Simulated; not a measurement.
Crystal: Sn2Pt.

```
CELL_PARAMETERS angstrom
0.00000 3.21250 3.21250
3.21250 0.00000 3.21250
3.21250 3.21250 0.00000
ATOMIC_POSITIONS crystal
Pt 0.00000 0.00000 0.00000
Sn 0.75000 0.75000 0.75000
Sn 0.25000 0.25000 0.25000
```

Base run:

```yaml
Program: an electronic-structure code
Functional: PBEsol
Potentials_or_basis: all-electron LAPW, non-relativistic
Cutoff: 245 eV
Density_cutoff: 980 eV
Basis_error_allowed: 0.002 eV/atom
k_mesh: 7 × 7 × 7
Occupations: fermi-dirac, width 0.05 eV
Spin: no spin polarisation
```

Its results: pressure 9.2 GPa.

Task: After a change of settings the same cell gave: pressure 1.7 GPa. Which change was it?
A. functional from PBEsol to LDA; potentials or basis from all-electron LAPW, non-relativistic to all-electron LAPW, scalar-relativistic
B. functional from PBEsol to r2SCAN; potentials or basis from all-electron LAPW, non-relativistic to all-electron LAPW, scalar-relativistic
C. potentials or basis from all-electron LAPW, non-relativistic to all-electron LAPW, scalar-relativistic

Result: C.

Caveats: relativity is left out, which matters for the heavier elements (some runs).

Not every run made on this cell is shown here.

Wall time of the runs with 3 atoms in the input: PBEsol single point, 7.2 s; LDA band structure, 15 s; PBEsol band structure (4 runs), 11 to 18 s each; r2SCAN band structure, 20 s. They ran on 2 threads of Arm Neoverse V1 or Arm Neoverse V2. Each time covers all that its run computed. The hosts were shared with other jobs. The program was a development build.
